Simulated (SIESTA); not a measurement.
## HgPd in SIESTA: the effect of functional

HgPd, a slab with vacuum:

```
CELL_PARAMETERS angstrom
3.02995 0.00000 0.00000
0.00000 3.02995 0.00000
0.00000 0.00000 24.23000
ATOMIC_POSITIONS crystal
Pd 0.50000 0.50000 0.30953
Hg 0.00000 0.00000 0.38572
Pd 0.50000 0.50000 0.46191
Hg 0.00000 0.00000 0.53809
Pd 0.50000 0.50000 0.61428
Hg 0.00000 0.00000 0.69047
```

Alike in all runs:

* Program: SIESTA 5.4.2
* Task: band structure
* Basis: DZP (energy shift 0.003 Ry; two zetas on semicore shells)
* Grid cutoff: 800 Ry
* Energy shift: 0.003 Ry
* k mesh: 9 × 9 × 1
* Occupations: fermi-dirac, width 0.05 eV
* Spin: no spin polarisation

```csv
functional,potentials or basis,largest force (eV/Å)
LDA,PseudoDojo 0.4 standard (LDA files),0.70
PBEsol,PseudoDojo 0.4 standard (PBEsol files),0.46
AM05,PseudoDojo 0.4 standard (PBEsol files),0.48
WC,PseudoDojo 0.4 standard (PBEsol files),0.48
PW91,PseudoDojo 0.4 standard (PBE files),0.49
revPBE,PseudoDojo 0.4 standard (PBE files),0.54
RPBE,PseudoDojo 0.4 standard (PBE files),?
BLYP,PseudoDojo 0.4 standard (PBE files),0.95
```

Problem. What does the run with functional RPBE give?

Solution. Largest force 0.60 eV/Å.

Caveats: the potentials were made for another functional, which shifts forces and pressure (some runs).

Runs at the PBE level aren't shown here.

Time and hardware: 8 timed runs behind this (inputs of 6 atoms) took 1.7 to 4.4 min of wall time each (median 2 min), on one thread of Arm Neoverse V2. Among them: LDA band structure, 1.7 min; PBEsol band structure, 2 min; PW91 band structure, 2.1 min; AM05 band structure, 4.4 min. Each time covers all that its run computed. The hosts were shared with other jobs, which can slow a run.
